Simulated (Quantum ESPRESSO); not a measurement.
# ScF3: zone-centre phonons and dielectric response under several settings

```
CELL_PARAMETERS angstrom
4.01245 0.00000 0.00000
0.00000 4.01245 0.00000
0.00000 0.00000 4.01245
ATOMIC_POSITIONS crystal
Sc 0.00000 0.00000 0.00000
F 0.00000 0.00000 0.50000
F 0.00000 0.50000 0.00000
F 0.50000 0.00000 0.00000
```

All runs used Quantum ESPRESSO 7.5; potentials PseudoDojo 0.4.1 SR PBE standard; k mesh 4 × 4 × 4, shifted; no spin polarisation; cutoff 1143 eV; occupations smeared at first, fixed for the response.

| level | geometry | volume (Å³/atom) | pressure (GPa) | lowest optical mode without the field (cm⁻¹) | highest optical mode without the field (cm⁻¹) | highest mode with the field (cm⁻¹) | ε∞ (mean) | ε0 (mean) | Born charge of atom 1 (e) |
| --- | --- | --- | --- | --- | --- | --- | --- | --- | --- |
| WC | given cell, atoms relaxed | 16.15 | 0.7 | 130 | 459 | 670 | 2.23 | 8.0 | 3.97 |
| AM05 | relaxed cell | 16.36 | 0.0 | 133 | 430 | 649 | 2.22 | 8.6 | 3.99 |
| AM05 | given cell, atoms relaxed | 16.15 | 1.3 | 129 | 450 | 665 | 2.23 | 8.5 | 3.99 |
| PBE+D2 | relaxed cell | 16.49 | 0.0 | 134 | 447 | 657 | 2.21 | 8.4 | 3.98 |
| PBE+D3(BJ) | relaxed cell | ? | 0.0 | ? | ? | ? | ? | ? | ? |

Q: What stands in the row left open?

A: Volume 16.54 Å³/atom; lowest optical mode without the field 131 cm⁻¹; highest optical mode without the field 441 cm⁻¹; highest mode with the field 653 cm⁻¹; ε∞ 2.21; ε0 8.4; Born charge of atom 1 3.98 e.

Caveats: the potentials were made for another functional, which shifts forces and pressure (some runs); before the sum rule the acoustic modes lie tens of cm⁻¹ from zero, a sign that the density grid also shifts the optical modes (some runs).

Time and hardware: 5 timed runs behind this needed 4.1 to 5.2 min of wall time each (median 4.4 min), on one thread of Arm Neoverse V2 or Intel Xeon at 2.7 GHz. Among them: PBE+D2 phonon run, 4.1 min; WC phonon run, 4.4 min; AM05 phonon run (2 runs), 5 to 5.2 min each. Each time covers all that its run computed. The hosts were shared with other jobs.
